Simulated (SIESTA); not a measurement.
## Bi2Te2S (Tetradymite) under changes of volume

One of the cells (33.132 Å³/atom); the others are scaled copies at fixed shape and fractional positions:

```
CELL_PARAMETERS angstrom
2.17704 1.25691 10.08998
-2.17704 1.25691 10.08998
0.00000 -2.51383 10.08998
ATOMIC_POSITIONS crystal
Bi 0.39200 0.39200 0.39200
Bi 0.60800 0.60800 0.60800
Te 0.78800 0.78800 0.78800
Te 0.21200 0.21200 0.21200
S 0.00000 0.00000 0.00000
```

* Program: SIESTA 5.4.2
* Functional: PBE
* Potentials or basis: PseudoDojo 0.4 standard (PBE files)
* Basis: DZP (energy shift 0.003 Ry; two zetas on semicore shells)
* Grid cutoff: 500 Ry
* Energy shift: 0.003 Ry
* k mesh: 7 × 7 × 7
* Occupations: fermi-dirac, width 0.05 eV
* Spin: no spin polarisation

```tsv
volume (Å³/atom)	energy over the lowest point (meV/atom)	pressure (GPa)	gap on the mesh (eV)	largest force (eV/Å)
30.533	12.50	2.8	0.15	0.083
31.183	3.80	1.5	0.18	0.243
31.832	0.00	0.4	0.20	0.361
33.132	?	?	?	?
33.781	13.63	-2.5	0.27	0.682
34.431	25.13	-3.2	0.29	0.770
```

Question: What does the run at 33.132 Å³/atom give?

Answer: Energy over the lowest point 5.35 meV/atom; pressure -1.6 GPa; gap on the mesh 0.25 eV; largest force 0.595 eV/Å.

Worked out: A Birch-Murnaghan fit of order 3 (a polynomial in V^(-2/3)) to the other rows has its minimum at 32.05 Å³/atom with B0 = V·E''(V) = 52 GPa and B' = 4.2 at fixed shape and positions, which overstates the stiffness. It gives 5.36 meV/atom at 33.132 Å³/atom, against the run's 5.35, and -dE/dV = -1.6 GPa, against -1.6. A straight line through the other rows of the gap, of slope 1.15 eV per unit of ln V (its deformation potential), gives 0.25 eV, against the run's 0.25.

Energies are extrapolated to zero smearing.

Caveats: spin-orbit coupling is left out, which as a rule narrows the gap of such compounds by several tenths of an eV; an odd mesh through Γ misses points on the zone boundary, where band edges often lie; the basis of atomic orbitals isn't converged, which shifts pressures, moduli and gaps.

Run times: 6 timed runs behind this (PBE single point; inputs of 5 atoms) took 6.1 to 7.3 min of wall time each (median 6.6 min), on one thread of Arm Neoverse V1. Launch command of the longest: `siesta Bi2Te2S.fdf > Bi2Te2S.out 2>&1`. The hosts were shared with other jobs, which can slow a run.
